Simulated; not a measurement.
**Ca₃PbO: how the free axis answers a strain**

Ca₃PbO, Pm-3m, a = 4.837 Å. The structure is a COD entry; whether it is the stable form wasn't checked. The program: r2SCAN, PAW, 500 eV, Γ-centred 8×8×8 mesh on 5 atoms, Gaussian smearing 0.01 eV; no spin polarisation. Series: uniaxial strain along a, with b, c and atoms relaxed; x is the strain in per cent. y is the change of c in per cent of 4.837 Å.

```tsv
x (%)	y (%)
-3.0	0.64
-2.0	0.42
-1.0	0.20
0.0	0.00
1.0	?
2.0	-0.37
3.0	-0.55
```

Q: Fit y = c1 x + c2 x² to the other rows, say what c1 measures, and predict the missing y.

A: Least squares on the rows shown. y = −0.1980 x + 0.005190 x². So −c1 = 0.198 is Poisson's ratio for this pair of axes. At x = 1.0 the fit asked for gives -0.19 %. The run gave -0.19 %, the same to the digits shown.

Spin–orbit coupling is left out, which can shift energies with elements as heavy as these.

Run times: 11 of the runs behind this (inputs of 5 atoms) took 18 to 58 s of wall time each (median 54 s), on one thread of Arm Neoverse V1 or Intel Xeon 6975P-C (Granite Rapids). The hosts were shared, and the program was a development build.
